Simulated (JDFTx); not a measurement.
The system is HgS.

```
Hg S
1.0
     0.00000    2.79076    2.79076
     2.79076    0.00000    2.79076
     2.79076    2.79076    0.00000
Hg S
1 1
Direct
  0.00000 0.00000 0.00000
  0.50000 0.50000 0.50000
```

Measurements of this composition are mostly on another form, of space group No. 152.

| Item | Value |
| --- | --- |
| Program | JDFTx 1.7.0 (patched build) |
| Task | relaxation of cell and atoms |
| Functional | PBE |
| Dispersion | D2 |
| Potentials or basis | PseudoDojo-SR-PBE-0.5-standard |
| Cutoff | 898 eV |
| Density cutoff | 7184 eV |
| k mesh | 8 × 8 × 8 |
| Occupations | fermi-dirac, width 0.05 eV |
| Spin | no spin polarisation |

At the start: pressure -5.6 GPa; volume 21.74 Å³/atom.

Q: How do energy, volume and symmetry change on relaxing?

A: Over 6 steps the energy falls by 30.8 meV/atom and the volume is 20.13 Å³/atom (-7.4 %); space group Fm-3m (No. 225, to 0.05 Å).

The path:
```csv
step,energy change (eV),largest force (eV/Å),pressure (GPa),volume (Å³)
1,0.0000,0.0000,-5.63,43.47
2,-0.0164,0.0000,-4.96,42.98
3,-0.0601,0.0000,1.06,39.82
4,-0.0616,0.0000,-0.07,40.30
5,-0.0616,0.0000,-0.01,40.27
6,-0.0616,0.0000,0.00,40.27
```

Final structure:
```
CELL_PARAMETERS angstrom
0.00000 2.72046 2.72046
2.72046 0.00000 2.72046
2.72046 2.72046 0.00000
ATOMIC_POSITIONS crystal
Hg 0.00000 0.00000 0.00000
S 0.50000 0.50000 0.50000
```

Caveat: the plane waves are those of the starting cell, so after so large a change of volume the result is rough; pairwise dispersion overbinds metals, which lowers pressure and volume.

Timing: the PBE+D2 cell relaxation behind this (2 atoms in its input) took 4.4 min on one thread of Arm Neoverse V1. Command: `jdftx -c 1 -i HgS.in -o HgS.out`. The host was shared with other jobs, which can slow a run.
